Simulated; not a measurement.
## A run on TiCo₂ that went wrong

The input below was meant for crystalline TiCo₂, with PBE, plane waves and PAW.

```yaml
crystal:
  lattice:
    - [0.0, 3.352, 3.352]
    - [3.352, 0.0, 3.352]
    - [3.352, 3.352, 0.0]
  atoms:
    - { symbol: Ti, position: [0.5, 0.5, 0.5] }
    - { symbol: Ti, position: [0.75, 0.75, 0.75] }
    - { symbol: Co, position: [0.125, 0.125, 0.125] }
    - { symbol: Co, position: [0.625, 0.125, 0.125] }
    - { symbol: Co, position: [0.125, 0.125, 0.625] }
    - { symbol: Co, position: [0.125, 0.625, 0.125], spin: 2.0 }
basis:
  ecutwfc: 420
kpoints:
  mp_grid: { grid: [10, 10, 10] }
hamiltonian:
  xc: pbe
scf:
  occupations: { method: gaussian, width: 0.1 }
output:
  forces: true
  stress: true
  eigenvalues: true
  populations: true
magnetization:
  spin_polarized: false
```

Command:

```bash
dft run input.yaml --threads 1 --pin off --max-ram 2560MiB --backend cpu --events-out ev --progress --plain --runs-dir out
```

From the log:

```text
Error: inconsistent input (magnetization.spin_polarized): false but per-atom `spin:`, `per_species`, `initial_magnetization`, `magnetic_field`, or `spin_locking` is set
```

Task: What is wrong, and how is it cured?

Result: The fault is starting moments without spin polarisation. Moments need two spin channels. The cure is spin polarisation switched on.

Fix:

```diff
 crystal:
   atoms:
-    - { symbol: Ti, position: [0.5, 0.5, 0.5] }
-    - { symbol: Ti, position: [0.75, 0.75, 0.75] }
-    - { symbol: Co, position: [0.125, 0.125, 0.125] }
-    - { symbol: Co, position: [0.625, 0.125, 0.125] }
-    - { symbol: Co, position: [0.125, 0.125, 0.625] }
-    - { symbol: Co, position: [0.125, 0.625, 0.125], spin: 2.0 }
+    - { symbol: Ti, position: [0.5, 0.5, 0.5], spin: -0.36 }
+    - { symbol: Ti, position: [0.75, 0.75, 0.75], spin: -0.36 }
+    - { symbol: Co, position: [0.125, 0.125, 0.125], spin: 0.9 }
+    - { symbol: Co, position: [0.625, 0.125, 0.125], spin: 0.9 }
+    - { symbol: Co, position: [0.125, 0.125, 0.625], spin: 0.9 }
+    - { symbol: Co, position: [0.125, 0.625, 0.125], spin: 0.9 }
 magnetization:
-  spin_polarized: false
+  spin_polarized: true
```

The mended run converges, with site moments (μB) Ti -0.32 (×2), Co +0.80 (×4), a pressure of -3.54 GPa.

Time of the mended run: 53 s on 1 thread of Arm Neoverse V1, with other jobs on the host, peak memory 0.6 GiB.